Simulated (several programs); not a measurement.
A 9-atom cell of SiO₂ from a published structure, relaxed with r2SCAN in the unnamed code, was computed with several methods. It is trigonal, P3_221 (No. 154); a = 4.920 Å, c = 5.415 Å in the conventional setting, 12.61 Å³ an atom. Around Si lie 4 O at 1.61–1.62 Å; around O lie 2 Si at 1.61–1.62 Å. No spin polarisation; the structure comes from an open crystallographic database, the properties from the calculation.

```
Si O
1.0
     4.91970    0.00000    0.00000
    -2.45985    4.26058    0.00000
     0.00000    0.00000    5.41536
Si O
3 6
Direct
  0.46890 0.00000 0.66667
  0.00000 0.46890 0.33333
  0.53110 0.53110 0.00000
  0.41313 0.26915 0.78445
  0.73085 0.14398 0.45112
  0.85602 0.58687 0.11779
  0.26915 0.41313 0.21555
  0.14398 0.73085 0.54888
  0.58687 0.85602 0.88221
```

Gaps and times are for a single point on this cell; volume and bulk modulus come from each method's own relaxation or energy curve at fixed shape, which is too stiff where a cell has free coordinates or axes. Times are rough, from shared hosts (Arm Neoverse V2; Intel Xeon Platinum 8488C), and each method has its own mesh and cell size. A double dagger marks a value from a curve with shape and coordinates held. PM6 (MOPAC), PM7 (MOPAC), GFN1-xTB (tblite), GFN2-xTB (tblite) treat a cluster of cells at its zone centre, which samples few k points: where these miss a band edge, the gap comes out too large for that reason alone. Gaps from k meshes are read at a limited set of points (mesh, symmetry points, PBE's band edges), so each method's own least gap may be somewhat smaller. Force fields have no electrons; where one was fitted to this phase, its volume and modulus reflect the fit. xTB and the PM methods were fitted mostly to molecules, and can miss a solid's gap by electronvolts. Minimal bases can be far off for gaps. PBE/DZVP lies far from plane-wave PBE here, an effect of basis or sampling. Times of the plane-wave ladder aren't listed, since it ran on unlike processors and cards. GLLB-SC's gap includes the derivative discontinuity. G0W0 is at finite bands, cutoff and mesh. d marks a direct gap, i an indirect one (no mark: not told apart), a dash a value that wasn't computed or didn't pass its checks.

```tsv
method	kind	gap (eV)	own volume (Å³/atom)	bulk modulus (GPa)	atoms computed	processor time
PBEsol	semilocal	–	12.85	–	9	–
SiO.tersoff (LAMMPS)	force field	–	13.74	158‡	9	–
SiO.1997.vashishta (LAMMPS)	force field	–	12.58	60‡	9	–
light PBE (260 eV and a coarse mesh)	light plane-wave	5.81 i	–	–	9	1.9 s
GFN1-xTB (tblite)	tight binding	9.07	13.37‡	174‡	cluster	–
GFN2-xTB (tblite)	tight binding	7.22	12.73‡	176‡	cluster	–
PM7 (MOPAC)	semi-empirical	10.38	12.01‡	241‡	cluster	–
PM6 (MOPAC)	semi-empirical	9.78	–	–	cluster	–
LDA	semilocal	5.70 i	12.23	–	9	–
PBE	semilocal	5.95 i	13.35	178‡	9	–
PBE/SZV (CP2K)	small basis	6.47 i	–	–	9	–
PBE/DZVP (CP2K)	small basis	7.13 i	12.99‡	178‡	9	–
r2SCAN	semilocal	6.60 i	12.61	201‡	9	–
G0W0@PBE (120 eV screening cutoff)	many-body	8.82	–	–	9	–
PBE0	hybrid	8.55 i	–	–	9	–
HSE06	hybrid	7.78 i	–	–	9	–
GLLB-SC (GPAW)	model potential	9.73	–	–	9	–
LC-ωPBE	hybrid	13.56 i	–	–	9	–
DDH-PBE0	hybrid	10.18 i	–	–	9	–
```

Question: How far from the measured values lie the methods that can be set against them?

Answer:
- Volume, measured 12.58 Å³ an atom: PBEsol +2.2 %, SiO.tersoff (LAMMPS) +9.2 %, SiO.1997.vashishta (LAMMPS) 0.0 %, LDA -2.8 %, PBE +6.1 %, r2SCAN +0.3 %.
The calculations are for a static lattice; samples hold vibrations, temperature and, in optical gaps, excitons. A measured value is shown where most reports agree with it, and only for the quantities listed. Sources: 12.58 Å³ an atom (298 K; Crystallography Open Database).
